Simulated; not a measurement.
Relax this structure to zero stress and force, keeping its symmetry:

```cif
data_structure
_symmetry_space_group_name_H-M 'Cm'
_symmetry_Int_Tables_number 8
_cell_length_a 9.9068
_cell_length_b 4.1268
_cell_length_c 6.5863
_cell_angle_alpha 90.000
_cell_angle_beta 131.495
_cell_angle_gamma 90.000
_cell_volume 201.69
loop_
_atom_site_label
_atom_site_type_symbol
_atom_site_symmetry_multiplicity
_atom_site_Wyckoff_symbol
_atom_site_fract_x
_atom_site_fract_y
_atom_site_fract_z
_atom_site_occupancy
Zr1 Zr 2 a 0.95967 0.50000 0.20254 1
Zr2 Zr 2 a 0.04371 0.50000 0.79097 1
Ga1 Ga 2 a 0.14974 0.00000 0.61579 1
Ga2 Ga 2 a 0.67376 0.50000 0.20720 1
Ga3 Ga 2 a 0.33966 0.50000 0.79526 1
Cu1 Cu 2 a 0.83345 0.00000 0.38824 1
```

Theory: DFT PBE, scalar-relativistic, plane waves, PAW.

Settings: cutoff 420 eV, Γ-centred mesh 10×10×8 on the computed 6-atom cell, Gaussian smearing of 0.10 eV; no spin polarisation.

Problem. What does it relax to?

Solution. The volume increases by 0.34 Å³/atom to 17.15 Å³/atom, and the energy falls by 2.8 meV/atom. Final structure:
```cif
data_structure
_symmetry_space_group_name_H-M 'P 1'
_symmetry_Int_Tables_number 1
_cell_length_a 5.4015
_cell_length_b 5.4015
_cell_length_c 6.6055
_cell_angle_alpha 127.508
_cell_angle_beta 127.508
_cell_angle_gamma 45.254
_cell_volume 102.88
loop_
_atom_site_label
_atom_site_type_symbol
_atom_site_fract_x
_atom_site_fract_y
_atom_site_fract_z
_atom_site_occupancy
Zr1 Zr 0.45872 0.45872 0.20119 1
Zr2 Zr 0.54492 0.54492 0.79232 1
Ga1 Ga 0.14886 0.14886 0.61425 1
Ga2 Ga 0.17385 0.17385 0.20731 1
Ga3 Ga 0.84022 0.84022 0.79567 1
Cu1 Cu 0.83344 0.83344 0.38925 1
```

Cost: 1 run of about 15 core-minutes, on Arm Neoverse V1 (shared hosts).